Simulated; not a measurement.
# ZnSe (Stilleite) (F-43m): settings compared

Aim: see how the results for ZnSe (Stilleite) move with the level of theory and the settings. Levels: LDA, PBE, PBEsol+D3(BJ). Tasks: elastic constants, band structure, single point, equation of state.

All numbers are computed with an electronic-structure code; they aren't measurements. Logs are shortened: lines on timing, memory, paths and dates and some standing lists are left out, and cuts for length are marked.

**What was measured.**

From “Alloy Disordering Effects on the Thermal Conductivity and Energy Gap Temperature Dependence of Cd1−xZnxSe Ternary Crystals Grown by the Bridgman Method”, 2023, pmc:10253836, for a bulk crystal of ZnSe at 300 K: band gap 2.695 ± 0.003 eV (an exciton energy, a little under the gap).

How close the calculation comes is told below.

## Step 1: Starting point

The structure is cubic, space group F-43m (No. 216). Conventional cell: a = 5.668 Å, b = 5.668 Å, c = 5.668 Å, α = 90.00°, β = 90.00°, γ = 90.00°. Se (site symmetry -43m) has 4 Zn at 2.45 Å as nearest neighbours. Zn (site symmetry -43m) is surrounded by 4 Se at 2.45 Å.

## Step 2: Elastic constants, LDA

The input, input.yaml:

```yaml
crystal:
  lattice:
    - [0.0, 2.8338, 2.8338]
    - [2.8338, 0.0, 2.8338]
    - [2.8338, 2.8338, 0.0]
  atoms:
    - { symbol: Se, position: [0.75, 0.75, 0.75] }
    - { symbol: Zn, position: [0.0, 0.0, 0.0] }
hamiltonian:
  xc: lda
  pseudopotentials: { kind: paw }
kpoints:
  mp_grid: { grid: [7, 7, 7] }
scf:
  occupations: { method: fixed }
output:
  forces: true
  stress: true
elastic:
  mode: relaxed_ion
  stencil: two_point
```

Potentials or basis: built-in PAW.

The run is started by

```
> dft run input.yaml --threads 2 --pin off --max-ram 5120MiB --backend cpu --events-out ev --progress --plain --runs-dir out
```

Output:

```text
Warning: RAYON_NUM_THREADS=2 ignored (pool sized by the plan → 2); use --threads N
Engine: dft, x86_64-unknown-linux-gnu
Pseudopotentials: kind: paw
Pseudopotential: Se, paw, valence charge 16, recommended cutoff 420 eV (normal), Se.paw
Pseudopotential: Zn, paw, valence charge 12, recommended cutoff 420 eV (normal), Zn.paw
Functional definition: SPW92
  exchange = slater_x
  correlation = pw_c
Crystal: 2 atoms, lattice volume = 45.513 Å³
Basis set: ecut = 420 eV, 893 PW (Γ)
Bands: 18, of which v1, the nominal top of the filled ones, is band 14 counted from 1 (13 counted from 0)
Symmetry: 24 space group operations
Space group: F-43m (ITA 216), of the structure as read, at distance tolerance 3.6e-5 Å
k-points: 20 of 343 (time reversal used)
Non-local potential: Se, projectors of the file, l = 0: 2, l = 1: 2, l = 2: 3, l = 3: 1
Non-local potential: Zn, projectors of the file, l = 0: 2, l = 1: 2, l = 2: 3, l = 3: 1
PAW form: soft (Blöchl's): semilocal exchange-correlation on the pseudo side does not see the compensation charge
PAW frozen core: Se, regenerated for the run's functional, and the local potential with it (the file was generated under x = pbe(κ = 0.804, μ = 0.2195149727645171), c = pbe(β = 0.06672455060314922))
PAW frozen core: Zn, regenerated for the run's functional, and the local potential with it (the file was generated under x = pbe(κ = 0.804, μ = 0.2195149727645171), c = pbe(β = 0.06672455060314922))
PAW one-centre angular grid: Se, 590 points (default); XC on 64 Gauss nodes
PAW one-centre angular grid: Zn, 590 points (default); XC on 64 Gauss nodes
Initial density: superposition of atomic densities (neutral atoms: chi_scale 0, normalization atom), corrected by the library's trained network
Initial wavefunctions: pseudopotential atomic-orbital guess
Functional: x = slater, c = lda
SCF iter   1: F=—  HF=-8630.824841 eV  |F-HF|=—  |Δ(HF+E_count)|=         —  Δρ=5.31e-3  dr2=7.72e-3  ethr=1.77e-3  ⟨swp⟩=5.0  Hψ=1641  notcnv=0  defer=36
preconditioner: auto → none  [insulator: Δε(μ)=0.994 eV  Ē_g=11.845 eV  n_scr=14 (ndim 8)  ℏωp=23.4 eV  f_vac=0.121  ε∞_Penn≈4.9]
SCF iter   2: F=—  HF=-8630.822487 eV  |F-HF|=—  |Δ(HF+E_count)|=   2.35e-3  Δρ=2.02e-3  dr2=8.83e-4  ethr=2.76e-5  ⟨swp⟩=2.0  Hψ=724  notcnv=0  defer=36
SCF iter   3: F=—  HF=-8630.822393 eV  |F-HF|=—  |Δ(HF+E_count)|=   9.39e-5  Δρ=1.36e-3  dr2=3.73e-4  ethr=3.15e-6  ⟨swp⟩=2.0  Hψ=564  notcnv=0  defer=36
SCF iter   4: F=—  HF=-8630.822303 eV  |F-HF|=—  |Δ(HF+E_count)|=   9.03e-5  Δρ=2.73e-4  dr2=3.18e-5  ethr=1.33e-6  ⟨swp⟩=2.0  Hψ=560  notcnv=0  defer=36
SCF iter   5: F=—  HF=-8630.822288 eV  |F-HF|=—  |Δ(HF+E_count)|=   1.48e-5  Δρ=2.01e-5  dr2=2.04e-7  ethr=1.14e-7  ⟨swp⟩=2.0  Hψ=520  notcnv=0
SCF iter   6: F=—  HF=-8630.822286 eV  |F-HF|=—  |Δ(HF+E_count)|=   1.88e-6  Δρ=4.02e-6  dr2=4.38e-9  ethr=7.27e-10  ⟨swp⟩=2.0  Hψ=619  notcnv=0
SCF iter   7: F=—  HF=-8630.822286 eV  |F-HF|=—  |Δ(HF+E_count)|=   2.06e-9  Δρ=1.36e-6  dr2=3.58e-10  ethr=1.57e-11  ⟨swp⟩=2.0  Hψ=640  notcnv=0
SCF iter   8: F=—  HF=-8630.822286 eV  |F-HF|=—  |Δ(HF+E_count)|=  8.73e-11  Δρ=1.48e-7  dr2=7.66e-12  ethr=1.28e-12  ⟨swp⟩=1.1  Hψ=363  notcnv=0
SCF iter   9: F=-8630.822286 eV  HF=-8630.822286 eV  |F-HF|=0.00e0  |Δ(HF+E_count)|=  1.82e-12  Δρ=1.29e-8  dr2=3.81e-14  ethr=1.00e-12  ⟨swp⟩=4.0  Hψ=1877  notcnv=0
SCF 1 converged in 9 iterations: F = -8630.822286 eV  dr2 = 3.81e-14
Crystal: 2 atoms, lattice volume = 45.422 Å³
Symmetry: 8 space group operations
k-points: 40 of 343 (time reversal used)
Initial density: handed on by an earlier stage of this run
Initial wavefunctions: those handed on with the density
iter 1 solved again at ethr=1.49e-8 eV; its pass at ethr=3.10e-3 eV (dr2=4.17e-6 eV) is discarded
SCF iter   1: F=—  HF=-8630.824155 eV  |F-HF|=—  |Δ(HF+E_count)|=         —  Δρ=9.54e-5  dr2=3.72e-6  ethr=1.49e-8  ⟨swp⟩=3.1  Hψ=3979  notcnv=0  defer=49
preconditioner: auto → none  [insulator: Δε(μ)=1.034 eV  Ē_g=11.871 eV  n_scr=14 (ndim 8)  ℏωp=23.4 eV  f_vac=0.108  ε∞_Penn≈4.9]
SCF iter   2: F=—  HF=-8630.824154 eV  |F-HF|=—  |Δ(HF+E_count)|=   4.61e-7  Δρ=5.46e-5  dr2=7.62e-7  ethr=1.33e-8  ⟨swp⟩=2.3  Hψ=1079  notcnv=0  defer=17
SCF iter   3: F=—  HF=-8630.824154 eV  |F-HF|=—  |Δ(HF+E_count)|=   4.09e-7  Δρ=3.34e-5  dr2=3.65e-7  ethr=2.72e-9  ⟨swp⟩=2.0  Hψ=1040  notcnv=0  defer=1
SCF iter   4: F=—  HF=-8630.824154 eV  |F-HF|=—  |Δ(HF+E_count)|=   2.06e-7  Δρ=4.92e-6  dr2=6.17e-9  ethr=1.30e-9  ⟨swp⟩=2.0  Hψ=1040  notcnv=0  defer=1
SCF iter   5: F=—  HF=-8630.824154 eV  |F-HF|=—  |Δ(HF+E_count)|=  3.38e-10  Δρ=4.38e-7  dr2=7.35e-11  ethr=2.20e-11  ⟨swp⟩=2.5  Hψ=1195  notcnv=0  defer=1
SCF iter   6: F=—  HF=-8630.824154 eV  |F-HF|=—  |Δ(HF+E_count)|=  5.46e-12  Δρ=1.54e-7  dr2=6.11e-12  ethr=2.62e-13 (applied; sched 1.00e-12)  ⟨swp⟩=2.0  Hψ=1270  notcnv=0  defer=1
[... 69 lines left out ...]
iter 1 solved again at ethr=8.61e-9 eV; its pass at ethr=3.10e-3 eV (dr2=2.41e-6 eV) is discarded
SCF iter   1: F=—  HF=-8630.822254 eV  |F-HF|=—  |Δ(HF+E_count)|=         —  Δρ=1.03e-4  dr2=2.42e-6  ethr=8.61e-9  ⟨swp⟩=2.0  Hψ=4995  notcnv=0  defer=6
SCF iter   2: F=—  HF=-8630.822253 eV  |F-HF|=—  |Δ(HF+E_count)|=   1.03e-6  Δρ=3.58e-5  dr2=2.40e-7  ethr=8.61e-9  ⟨swp⟩=2.1  Hψ=1565  notcnv=0  defer=18
SCF iter   3: F=—  HF=-8630.822253 eV  |F-HF|=—  |Δ(HF+E_count)|=   5.84e-8  Δρ=6.18e-6  dr2=5.84e-9  ethr=8.57e-10  ⟨swp⟩=2.0  Hψ=1664  notcnv=0  defer=24
SCF iter   4: F=—  HF=-8630.822253 eV  |F-HF|=—  |Δ(HF+E_count)|=   6.77e-9  Δρ=1.39e-6  dr2=5.06e-10  ethr=2.09e-11  ⟨swp⟩=2.0  Hψ=2035  notcnv=0  defer=24
SCF iter   5: F=—  HF=-8630.822253 eV  |F-HF|=—  |Δ(HF+E_count)|=  2.69e-10  Δρ=9.48e-7  dr2=2.69e-10  ethr=1.81e-12  ⟨swp⟩=2.0  Hψ=1727  notcnv=0  defer=24
SCF iter   6: F=—  HF=-8630.822253 eV  |F-HF|=—  |Δ(HF+E_count)|=  1.16e-10  Δρ=2.74e-7  dr2=2.09e-11  ethr=9.62e-13 (applied; sched 1.00e-12)  ⟨swp⟩=2.0  Hψ=1664  notcnv=0  defer=24
SCF iter   7: F=—  HF=-8630.822253 eV  |F-HF|=—  |Δ(HF+E_count)|=  1.09e-11  Δρ=4.84e-8  dr2=4.73e-13  ethr=7.48e-14 (applied; sched 1.00e-12)  ⟨swp⟩=2.0  Hψ=1658  notcnv=0  defer=24
SCF iter   8: F=-8630.822253 eV  HF=-8630.822253 eV  |F-HF|=0.00e0  |Δ(HF+E_count)|=    0.00e0  Δρ=5.75e-9  dr2=9.70e-15  ethr=1.00e-12  ⟨swp⟩=4.0  Hψ=4096  notcnv=0
SCF 9 converged in 8 iterations: F = -8630.822253 eV  dr2 = 9.70e-15
relax step   2: F+E_penalty+E_count = -8630.82225311 eV  Δ(F+E_penalty+E_count) = -7.398e-6 eV  max|allowed force component| = 1.846e-7 eV/Å  Δτ_max = 0.0008 Å  (8 SCF iters, accepted)
iter 1 solved again at ethr=1.00e-12 eV; its pass at ethr=3.10e-3 eV (dr2=1.36e-14 eV) is discarded
SCF iter   1: F=—  HF=-8630.822253 eV  |F-HF|=—  |Δ(HF+E_count)|=         —  Δρ=5.75e-9  dr2=9.70e-15  ethr=1.00e-12  ⟨swp⟩=2.3  Hψ=5357  notcnv=0  defer=3
SCF iter   2: F=-8630.822253 eV  HF=-8630.822253 eV  |F-HF|=1.82e-12  |Δ(HF+E_count)|=  1.82e-12  Δρ=2.09e-9  dr2=6.37e-16  ethr=1.00e-12  ⟨swp⟩=4.0  Hψ=4037  notcnv=0
SCF 10 converged in 2 iterations: F = -8630.822253 eV  dr2 = 6.37e-16
SCF converged after 9 iterations
Free energy (F): -8630.822286 eV
Harris-Foulkes:  -8630.822286 eV  (|F-HF|=0.00e0)
Internal energy: -8630.822286 eV  (E = F + TS)
E sigma→0 (E₀):  -8630.822286 eV
Fermi energy:    6.454911 eV
--- Per-component energies (eV) ---
  E_band       = -394.111418
  E_kinetic    = 250.790990
  E_local      = -4403.742690  (includes V_loc(G=0)·N_el)
  E_nonlocal   = 27.814050
  E_hartree    = 2033.969703
  E_xc         = -238.921276
  E_vxc        = -151.798420  (∫ρ·V_xc dr)
  E_paw        = -3583.563824  (= ΣΔE_a)
  E_vpaw       = -185.113858  (= ΣTr[D̂ρ^β])
  E_aug_tail   = -0.000897  (compensation charges beyond the density's cutoff)
  E_ewald      = -2720.942845
  E_core_change = 3.774504  (= ΣΔE_core)
  E_smearing   = -0.000000  (= −TS)
  E_closure    = -0.000000  (closes the sum)
  Σ components = -8630.822286   (vs F -8630.822286, Δ=0.00e0)
--- Forces (eV/Å), atoms counted from 1 ---
  atom   1  Se     0.00000000    -0.00000000    -0.00000000
  atom   2  Zn    -0.00000000     0.00000000    -0.00000000
  max |Σ_I F_I| component: 2.04e-16 eV/Å
--- Stress (GPa, compression-positive) ---
       -3.391053       0.000000      -0.000000
       -0.000000      -3.391053       0.000000
       -0.000000       0.000000      -3.391053
  P = ⅓ Tr σ = -3.3911 GPa (-33.911 kbar)
--- Band table (eV; the first three rows and the last of 20) ---
  k-point 0: bands = ["-40.5956", "-40.5956", "-40.5956", "-40.5911", "-40.5911", "-6.8653", "-0.2043", "-0.2043", "-0.2043", "0.1557", "0.1557", "6.4549", "6.4549", "6.4549", "7.4859", "12.1704", "12.1704", "12.1704"]
  k-point 1: bands = ["-40.5956", "-40.5956", "-40.5956", "-40.5911", "-40.5911", "-6.7350", "-0.1940", "-0.1844", "-0.1844", "0.1541", "0.1541", "4.8177", "6.2597", "6.2597", "8.6686", "12.1108", "12.4880", "12.4880"]
  k-point 2: bands = ["-40.5956", "-40.5955", "-40.5955", "-40.5910", "-40.5910", "-6.4142", "-0.1451", "-0.1451", "-0.1047", "0.1579", "0.1579", "2.8830", "5.8809", "5.8809", "8.9990", "12.8440", "12.8440", "13.2646"]
  k-point 19: bands = ["-40.5955", "-40.5954", "-40.5953", "-40.5911", "-40.5909", "-5.8252", "-0.0948", "-0.0139", "0.1124", "0.1482", "0.4349", "1.7062", "3.3875", "4.2803", "10.9353", "12.2325", "13.6303", "14.5952"]
--- Elastic constants: 2 strain directions × 2 members + reference (group order 24) ---
  dense FFT box of the reference and of every strained cell: 27×27×27
  strains applied: 11, 23; error gains: componentwise 1.00 (the most a stress slope's error grows in a printed constant), spectral 1.73 (1 for all six strains in a standard setting)
  C = ∂σ_k/∂η_j (tension-positive GPa; Voigt order 11 22 33 23 13 12):
        82.402     42.504     42.504      0.000      0.000     -0.000
        42.504     82.402     42.504      0.000      0.000     -0.000
        42.504     42.504     82.402      0.000      0.000      0.000
         0.000     -0.000     -0.000     40.982     -0.000      0.000
         0.000      0.000     -0.000      0.000     40.982      0.000
        -0.000      0.000     -0.000     -0.000      0.000     40.982
  reference stress σ⁰ (GPa):      3.391      3.391      3.391     -0.000      0.000      0.000
  C* (energy form; C + prestress term) asymmetry max|C*_kj − C*_jk| = 7.105e-15 GPa — a small one proves nothing (zero by symmetry where the batch's group is 432, −43m or m−3m); a large one is finite-difference/SCF noise where every solve meets its electron count
  moduli (Voigt/Reuss/Hill, GPa): K = 55.80/55.80/55.80   G = 32.57/28.83/30.70   E = 77.82   ν = 0.268
  mechanically stable: yes (min eigenvalue of sym C = 39.90 GPa)
  strain η (Voigt 11):  stress-route row diagonal C_11 = 82.40 GPa, energy-path curvature d²(F+E_count+ΔE)/dδ²/Ω₀ = 82.94 GPa
         δ    σ_11 (GPa)             F (eV)   n_scf  n_hpsi   n_pw
    -2.000e-3       3.2257       -8630.8241538       8   13748    909   relax 0 steps, max|allowed force component| 6.94e-17 eV/Å
     2.000e-3       3.5553       -8630.8203083       6   10111    911   relax 0 steps, max|allowed force component| 1.21e-16 eV/Å
  strain η (Voigt 23):  stress-route row diagonal C_44 = 40.98 GPa, energy-path curvature d²(F+E_count+ΔE)/dδ²/Ω₀ = 39.58 GPa
         δ    σ_23 (GPa)             F (eV)   n_scf  n_hpsi   n_pw
    -2.000e-3      -0.0820       -8630.8222531       2    9969    911   relax 3 steps, max|allowed force component| 2.16e-7 eV/Å
     2.000e-3       0.0820       -8630.8222531       2    9977    911   relax 2 steps, max|allowed force component| 1.85e-7 eV/Å
```

Run time: 13 s. Hardware: 2 threads of AMD EPYC 7B13 (Zen 3), shared host; peak memory 0.45 GiB.

What came out:

```yaml
Free_energy: -8630.8223 eV
Pressure: -3.4 GPa
Band_gap_on_the_k_mesh: 1.03 eV, direct
Elastic_constants_C11_C12_C44: 82, 42, 41 GPa
Voigt_bulk_modulus: 56 GPa
```

Elastic tensor in Voigt notation (GPa, in the Cartesian axes of the cell as first typed):
```
82 42 42  0  0  0
42 82 42  0  0  0
42 42 82  0  0  0
 0  0  0 41  0  0
 0  0  0  0 41  0
 0  0  0  0  0 41
```

Caveat: the cell is more than 3 GPa from zero pressure, which shifts response properties; odd divisions of the mesh miss points on the zone boundary, where band edges often lie, so the gap on the mesh can be too wide; the PAW data sets come from PBE, with cores solved anew for the run's functional, which leaves a small shift of forces and pressure.

## Step 3: Band structure, PBE, spin-orbit coupling, no magnetisation

The input, input.yaml:

```yaml
crystal:
  lattice:
    - [0.0, 2.8338, 2.8338]
    - [2.8338, 0.0, 2.8338]
    - [2.8338, 2.8338, 0.0]
  atoms:
    - { symbol: Se, position: [0.75, 0.75, 0.75] }
    - { symbol: Zn, position: [0.0, 0.0, 0.0] }
hamiltonian:
  xc: pbe
  pseudopotentials: { kind: paw_fr }
magnetization:
  noncollinear: true
  spin_orbit: true
kpoints:
  mp_grid: { grid: [8, 8, 8] }
  band_path:
    path:
      - [[0.0, 0.0, 0.0], [0.5, 0.0, 0.5], [0.5, 0.25, 0.75], [0.375, 0.375, 0.75], [0.0, 0.0, 0.0], [0.5, 0.5, 0.5], [0.625, 0.25, 0.625], [0.5, 0.25, 0.75], [0.5, 0.5, 0.5], [0.375, 0.375, 0.75]]
      - [[0.625, 0.25, 0.625], [0.5, 0.0, 0.5]]
    npoints: 14
scf:
  occupations: { method: fermi_dirac, width: 0.05 }
  n_extra_bands: 6
output:
  forces: true
  stress: true
  eigenvalues: true
  fatbands: false
  write_density: true
  write_potential: true
  elf: true
  volumetric_format: npy
```

Potentials or basis: built-in PAW.

The run is started by

```
> dft run input.yaml --threads 2 --pin off --max-ram 5120MiB --backend cpu --events-out ev --progress --plain --runs-dir out
```

It took 14 s on 2 threads of AMD EPYC 7B13 (Zen 3), shared host; peak memory 0.62 GiB.

Results (log left out):

| Item | Value |
| --- | --- |
| Free energy | -8789.7573 eV |
| Pressure | 2.1 GPa |
| Band gap on the k mesh | 1.16 eV, direct |
| Band gap along the path | 1.16 eV, direct |

Levels at the corners of the path, in eV from the valence-band top:
```
point  band 25  band 26  band 27  band 28  band 29  band 30  band 31  band 32
    Γ     0.00     0.00     0.00     0.00     1.16     1.16     5.59     5.59
    X    -2.40    -2.40    -2.23    -2.23     2.86     2.86     3.34     3.34
    W    -3.00    -2.82    -2.77    -2.76     5.26     5.35     5.44     5.51
    K    -3.27    -3.16    -1.92    -1.91     3.46     3.46     5.42     5.52
    Γ     0.00     0.00     0.00     0.00     1.16     1.16     5.59     5.59
    L    -1.11    -1.11    -0.88    -0.88     2.42     2.42     6.23     6.23
    U    -3.27    -3.16    -1.92    -1.91     3.46     3.46     5.42     5.52
    W    -3.00    -2.82    -2.77    -2.76     5.26     5.35     5.44     5.51
    L    -1.11    -1.11    -0.88    -0.88     2.42     2.42     6.23     6.23
    K    -3.27    -3.16    -1.92    -1.91     3.46     3.46     5.42     5.52
    U    -3.27    -3.16    -1.92    -1.91     3.46     3.46     5.42     5.52
    X    -2.40    -2.40    -2.23    -2.23     2.86     2.86     3.34     3.34
```

## Step 4: Single point, PBEsol+D3(BJ), 21.39 Å³/atom (volume scaled by 0.94)

The input, input.yaml:

```yaml
crystal:
  lattice:
    - [0.0, 2.7759511149, 2.7759511149]
    - [2.7759511149, 0.0, 2.7759511149]
    - [2.7759511149, 2.7759511149, 0.0]
  atoms:
    - { symbol: Se, position: [0.75, 0.75, 0.75] }
    - { symbol: Zn, position: [0.0, 0.0, 0.0] }
hamiltonian:
  xc: pbesol
  pseudopotentials: { kind: paw }
  dispersion: d3bj
kpoints:
  mp_grid: { grid: [8, 8, 8] }
scf:
  occupations: { method: fermi_dirac, width: 0.05 }
output:
  forces: true
  stress: true
  eigenvalues: true
```

Potentials or basis: built-in PAW.

The run is started by

```
> dft run input.yaml --threads 2 --pin off --max-ram 5120MiB --backend cpu --events-out ev --progress --plain --runs-dir out
```

Output:

```text
Warning: RAYON_NUM_THREADS=2 ignored (pool sized by the plan → 2); use --threads N
Engine: dft, x86_64-unknown-linux-gnu
Pseudopotentials: kind: paw
Pseudopotential: Se, paw, valence charge 16, recommended cutoff 420 eV (normal), Se.paw
Pseudopotential: Zn, paw, valence charge 12, recommended cutoff 420 eV (normal), Zn.paw
Functional definition: PBEsol
  exchange = pbesol_x
  correlation = pbesol_c
Crystal: 2 atoms, lattice volume = 42.782 Å³
Basis set: ecut = 420 eV, 869 PW (Γ), exchange–correlation on 54×54×54 points (8 copies of the dense FFT grid, shifted against one another)
Bands: 18, of which v1, the nominal top of the filled ones, is band 14 counted from 1 (13 counted from 0)
Symmetry: 24 space group operations
Space group: F-43m (ITA 216), of the structure as read, at distance tolerance 3.5e-5 Å
k-points: 29 of 512 (time reversal used)
[... 35 lines left out ...]
  E_aug_tail   = -0.000962  (compensation charges beyond the density's cutoff)
  E_ewald      = -2777.645397
  E_disp       = -0.604639  (pairwise vdW)
  E_core_change = 1.805805  (= ΣΔE_core)
  E_smearing   = -0.000000  (= −TS)
  E_closure    = -0.000000  (closes the sum)
  Σ components = -8707.041088   (vs F -8707.041088, Δ=0.00e0)
--- Forces (eV/Å), atoms counted from 1 ---
  atom   1  Se     0.00000000     0.00000000    -0.00000000
  atom   2  Zn    -0.00000000     0.00000000    -0.00000000
  max |Σ_I F_I| component: 2.45e-16 eV/Å
--- Stress (GPa, compression-positive) ---
        0.923515      -0.000000      -0.000000
        0.000000       0.923515       0.000000
       -0.000000       0.000000       0.923515
  P = ⅓ Tr σ = 0.9235 GPa (9.235 kbar)
--- Band table (eV; the first three rows and the last of 29) ---
  k-point 0: bands = ["-39.5225", "-39.5225", "-39.5225", "-39.5168", "-39.5168", "-6.1830", "0.7238", "0.7238", "0.7238", "1.1547", "1.1547", "7.5251", "7.5251", "7.5251", "8.9403", "13.2439", "13.2439", "13.2439"]
  k-point 1: bands = ["-39.5225", "-39.5225", "-39.5225", "-39.5168", "-39.5168", "-6.0691", "0.7254", "0.7421", "0.7421", "1.1528", "1.1528", "6.1359", "7.3527", "7.3527", "9.9333", "13.2158", "13.5212", "13.5212"]
  k-point 2: bands = ["-39.5225", "-39.5224", "-39.5224", "-39.5168", "-39.5168", "-5.7710", "0.7698", "0.7821", "0.7821", "1.1543", "1.1543", "4.2815", "6.9890", "6.9890", "10.3337", "13.9179", "13.9179", "14.1630"]
  k-point 28: bands = ["-39.5224", "-39.5223", "-39.5220", "-39.5168", "-39.5166", "-4.9591", "0.8398", "0.9660", "1.1038", "1.1199", "1.5076", "2.4982", "4.4672", "4.5186", "12.8823", "13.3274", "14.5269", "15.0992"]
```

Run time: 1 s. Hardware: 2 threads of AMD EPYC 7B13 (Zen 3), shared host; peak memory 0.39 GiB.

What came out:

| Property | Result |
| --- | --- |
| Free energy | -8707.0411 eV |
| Pressure | 0.9 GPa |
| Band gap on the k mesh | 1.42 eV, direct |

Caveat: the PAW data sets come from PBE, with cores solved anew for the run's functional, which leaves a small shift of forces and pressure.

## Step 5: Single point, PBEsol+D3(BJ), 21.85 Å³/atom (volume scaled by 0.96)

input.yaml, as its differences from that of step 4:

```diff
@@ -2,5 +2,5 @@
   lattice:
-    - [0.0, 2.7759511149, 2.7759511149]
-    - [2.7759511149, 0.0, 2.7759511149]
-    - [2.7759511149, 2.7759511149, 0.0]
+    - [0.0, 2.7955007105, 2.7955007105]
+    - [2.7955007105, 0.0, 2.7955007105]
+    - [2.7955007105, 2.7955007105, 0.0]
   atoms:
```

The run is started by

```
> dft run input.yaml --threads 2 --pin off --max-ram 5120MiB --backend cpu --events-out ev --progress --plain --runs-dir out
```

It took 1.1 s on 2 threads of AMD EPYC 7B13 (Zen 3), shared host; peak memory 0.39 GiB.

It converged, with:

```yaml
Free_energy: -8707.0420 eV
Pressure: -0.6 GPa
Band_gap_on_the_k_mesh: 1.33 eV, direct
```

Caveat: the PAW data sets come from PBE, with cores solved anew for the run's functional, which leaves a small shift of forces and pressure.

(Part 1 of 2 ends here.)
